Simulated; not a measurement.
Debugging a charge-density difference against the sublattices of Ag₂S, space group Cmce (unnamed code through its Python package).

The cells in order, each with its output:

```python
import dft as az
import numpy as np
```

```python
XC = 'PBEsol'
FILLING = 'gaussian'
CUTOFF = 460
MESH = (6, 6, 4)
```

```python
vectors0 = np.array([
    [2.435413, -3.562835, 0.0],
    [2.435413, 3.562835, 0.0],
    [0.0, 0.0, 6.77848],
])
sites = [
    ('Ag', (0.342261, 0.657739, 0.863549)),
    ('Ag', (0.157739, 0.842261, 0.363549)),
    ('Ag', (0.842261, 0.157739, 0.636451)),
    ('Ag', (0.657739, 0.342261, 0.136451)),
    ('S', (0.0, 0.0, 0.0)),
    ('S', (0.5, 0.5, 0.5)),
]
```

```python
def make_crystal(cell):
    crystal = az.Crystal(lattice=az.Lattice.of(cell))
    for symbol, position in sites:
        crystal = crystal.atom(symbol, position)
    return crystal

# one cutoff and one grid for all runs, so that the fields can be subtracted
def solve(crystal):
    return (
        crystal.calculation()
        .functional(XC)
        .occupations(FILLING, width=100 * az.meV)
        .basis(CUTOFF, grid_basis='typed')
        .kpoints(*MESH)
        .density()  # keep the density on its grid
        .run(threads=1)
    )
```

```python
whole = solve(make_crystal(vectors0))
difference = whole.density().channels[0].density_e_per_ang3.copy()
binding = whole.report['free_energy_ev']
for element in ['Ag', 'S']:
    part = az.Crystal(lattice=az.Lattice(vectors0))
    for symbol, position in sites:
        if symbol == element:
            part = part.atom(symbol, position)
    alone = solve(part)
    difference -= alone.density().channels[0].density_e_per_ang3
    binding -= alone.report['free_energy_ev']
    print(f'{element} sublattice: {alone.report["n_electrons"]:g} electrons, {alone.report["n_iterations"]} iterations')

voxel = abs(np.linalg.det(vectors0)) / difference.size
print(f'energy of the crystal less its unpolarised sublattices: {binding / len(sites):.4f} eV/atom')
print(f'net charge of the difference {difference.sum() * voxel:.5f} e, charge rearranged {0.5 * np.abs(difference).sum() * voxel:.3f} e')
print(f'extremes {difference.min():.4f} and {difference.max():.4f} e/A^3')
for (symbol, position) in sites:
    index = tuple(int(round(p * n)) % n for p, n in zip(position, difference.shape))
    print(f'  change of the pseudo-density at the grid point nearest {symbol}: {difference[index]:+.4f} e/A^3')
```

    Traceback (most recent call last):
      File "<cell 5>", line 5, in <module>
        part = az.Crystal(lattice=az.Lattice(vectors0))
                                  ~~~~~~~~~~^^^^^^^^^^
    TypeError: Lattice.__init__() takes 1 positional argument but 2 were given

What is wrong, and how is it mended?

The fault: a lattice is made by Lattice.of, not by the class itself. The correction:

```diff
--- before
+++ after
@@
 for element in ['Ag', 'S']:
-    part = az.Crystal(lattice=az.Lattice(vectors0))
+    part = az.Crystal(lattice=az.Lattice.of(vectors0))
     for symbol, position in sites:
```

Run as a notebook:

(earlier cells as before)

In [5]:
```python
whole = solve(make_crystal(vectors0))
difference = whole.density().channels[0].density_e_per_ang3.copy()
binding = whole.report['free_energy_ev']
for element in ['Ag', 'S']:
    part = az.Crystal(lattice=az.Lattice.of(vectors0))
    for symbol, position in sites:
        if symbol == element:
            part = part.atom(symbol, position)
    alone = solve(part)
    difference -= alone.density().channels[0].density_e_per_ang3
    binding -= alone.report['free_energy_ev']
    print(f'{element} sublattice: {alone.report["n_electrons"]:g} electrons, {alone.report["n_iterations"]} iterations')

voxel = abs(np.linalg.det(vectors0)) / difference.size
print(f'energy of the crystal less its unpolarised sublattices: {binding / len(sites):.4f} eV/atom')
print(f'net charge of the difference {difference.sum() * voxel:.5f} e, charge rearranged {0.5 * np.abs(difference).sum() * voxel:.3f} e')
print(f'extremes {difference.min():.4f} and {difference.max():.4f} e/A^3')
for (symbol, position) in sites:
    index = tuple(int(round(p * n)) % n for p, n in zip(position, difference.shape))
    print(f'  change of the pseudo-density at the grid point nearest {symbol}: {difference[index]:+.4f} e/A^3')
```
```text
Ag sublattice: 76 electrons, 6 iterations
S sublattice: 12 electrons, 7 iterations
energy of the crystal less its unpolarised sublattices: -1.7773 eV/atom
net charge of the difference 0.00000 e, charge rearranged 0.710 e
extremes -0.0528 and 0.0599 e/A^3
  change of the pseudo-density at the grid point nearest Ag: -0.0349 e/A^3
  change of the pseudo-density at the grid point nearest Ag: -0.0349 e/A^3
  change of the pseudo-density at the grid point nearest Ag: -0.0349 e/A^3
  change of the pseudo-density at the grid point nearest Ag: -0.0349 e/A^3
  change of the pseudo-density at the grid point nearest S: -0.0282 e/A^3
  change of the pseudo-density at the grid point nearest S: -0.0282 e/A^3
```

The gap on the mesh is very small: such values hang on mesh and functional, which can close or open them. Grid values close to the nuclei reflect the PAW or pseudopotential construction, not the all-electron fields. This cell is a computed structure, which may not be the phase found in nature. Charge moved counts every rearrangement, bonding and polarisation too, and is no transfer between atoms; the bare sublattices are artificial references. Values near the nuclei depend on the potentials. The whole script took 17 s on 1 thread of Arm Neoverse V2, on a shared host, peak memory 0.52 GiB.
